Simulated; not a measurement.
Crystal: TaW.

```
CELL_PARAMETERS angstrom
1.61413 -2.30703 0.00000
1.61413 2.30703 0.00000
0.00000 0.00000 4.52140
ATOMIC_POSITIONS crystal
W 0.50000 0.50000 0.50000
Ta 0.00000 0.00000 0.00000
```

The cell comes from a database or a generator and needn't be the stable form of this composition.

```yaml
Program: an electronic-structure code
Task: relaxation of cell and atoms
Functional: PBEsol
Dispersion: D3(BJ)-ATM
Potentials_or_basis: built-in PAW
Cutoff: "420 eV (not typed: the program's choice for these potentials)"
k_mesh: 10 × 10 × 6
Occupations: fermi-dirac, width 0.05 eV
Spin: no spin polarisation
```

At the start: volume 16.84 Å³/atom.

Question: Where does the relaxation end?

Answer: It ends after 6 steps and the volume is 16.15 Å³/atom (-4.1 %); space group Cmmm (No. 65, to 0.05 Å).

The path:
| step | energy change (eV) | largest force (eV/Å) | volume (Å³) |
| --- | --- | --- | --- |
| 1 | 0.0000 | 0.0000 | 33.67 |
| 2 | -0.0477 | 0.0000 | 32.46 |
| 3 | -0.0485 | 0.0000 | 32.28 |
| 4 | -0.0485 | 0.0000 | 32.29 |
| 5 | -0.0486 | 0.0000 | 32.30 |
| 6 | -0.0481 | 0.0000 | 32.30 |

Final structure:
```
CELL_PARAMETERS angstrom
1.59520 -2.26567 0.00000
1.59520 2.26567 0.00000
0.00000 0.00000 4.46805
ATOMIC_POSITIONS crystal
W 0.50000 0.50000 0.50000
Ta 0.00000 0.00000 0.00000
```

Caveat: the plane-wave basis is chosen anew once the cell has moved, so the energies of steps on either side of that aren't comparable; pairwise dispersion overbinds metals, which lowers pressure and volume; the PAW data sets come from PBE, with cores solved anew for the run's functional, which leaves a small shift of forces and pressure.

Timing: the run behind this (2 atoms in its input) needed 51 s of wall time on 2 threads of AMD EPYC (Zen 3), with a peak memory of 0.41 GiB. Launch command: `dft run input.yaml --threads 2 --pin off --max-ram 5632MiB --backend cpu --events-out ev --progress --plain --runs-dir out`. The host was shared, and the program was a development build.
